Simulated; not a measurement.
Runs of the program on KMnF3. Symmetry: Pm-3m, No. 221, cubic system. Conventional cell: a = 4.189 Å, b = 4.189 Å, c = 4.189 Å, α = 90.00°, β = 90.00°, γ = 90.00°. Mn (site symmetry m-3m) has 6 F at 2.09 Å as nearest neighbours. K (site symmetry m-3m) is surrounded by 12 F at 2.96 Å. F (site symmetry 4/mmm) is surrounded by 2 Mn at 2.09 Å.

```tsv
task	level	spin	U	cell	cutoff (eV)	hubbard projectors	double counting	gap on the mesh (eV)	pressure (GPa)	moment (μB)	relaxed volume (Å³/atom)
relaxation of cell and atoms	r2SCAN+U	collinear, ferromagnetic start	Mn d U = 8 eV	relaxed	500	ortho-atomic (the default)	fll (the default)	(c)	0.0	5.00	15.15
relaxation of cell and atoms	r2SCAN+U	collinear, ferromagnetic start	Mn d U = 5 eV	relaxed	500	ortho-atomic (the default)	fll (the default)	(a)	0.0	5.00	14.98
single point	PBE	collinear, random start	-	as given	420	-	-	1.24	3.1	5.00	-
relaxation of cell and atoms	r2SCAN	collinear, ferromagnetic start	-	relaxed	500	-	-	2.02	0.0	5.00	(d)
relaxation of cell and atoms	r2SCAN+U	collinear, ferromagnetic start	Mn d U = 4 eV	relaxed	500	ortho-atomic (the default)	fll (the default)	(b)	0.0	5.00	14.92
relaxation of cell and atoms	r2SCAN+U	collinear, ferromagnetic start	Mn d U = 3 eV	relaxed	500	ortho-atomic (the default)	fll (the default)	3.10	0.0	5.00	14.86
relaxation of cell and atoms	r2SCAN+U	collinear, ferromagnetic start	Mn d U = 6 eV	relaxed	500	ortho-atomic (the default)	fll (the default)	3.94	0.0	5.00	15.04
relaxation of cell and atoms	r2SCAN+U	collinear, ferromagnetic start	Mn d U = 1 eV	relaxed	500	ortho-atomic (the default)	fll (the default)	2.41	0.0	5.00	14.74
```

Alike in all rows: potentials or basis built-in PAW; k mesh 6 × 6 × 6; smearing fermi-dirac 0.05 eV.

Q: Estimate the missing entries.

A: (a) 3.69; (b) 3.41; (c) 4.36; (d) 14.69.

Caveats: a cell with one magnetic atom can't hold antiferromagnetic order, which such compounds often take; the magnetic or orbital state may not be the lowest (some runs); the plane-wave basis is chosen anew once the cell has moved, so the energies of steps on either side of that aren't comparable (some runs); the PAW data sets come from PBE, with cores solved anew for the run's functional, which leaves a small shift of forces and pressure (some runs).

A k mesh can miss the band edges.

Wall times with 5 atoms in the input: PBE single point, 3.7 s on 2 threads of AMD EPYC 7R43 (Zen 3); r2SCAN cell relaxation, 11 s on 2 threads of Intel Xeon 6975P-C (Granite Rapids); r2SCAN+U cell relaxation (6 runs), 18 to 23 s each on 2 threads of Intel Xeon 6975P-C (Granite Rapids). Launch command: `dft run input.yaml --threads 2 --pin off --max-ram 5632MiB --backend cpu --events-out ev --progress --plain --runs-dir out`. Each time covers all that its run computed. The hosts were shared with other jobs. The program was a development build.
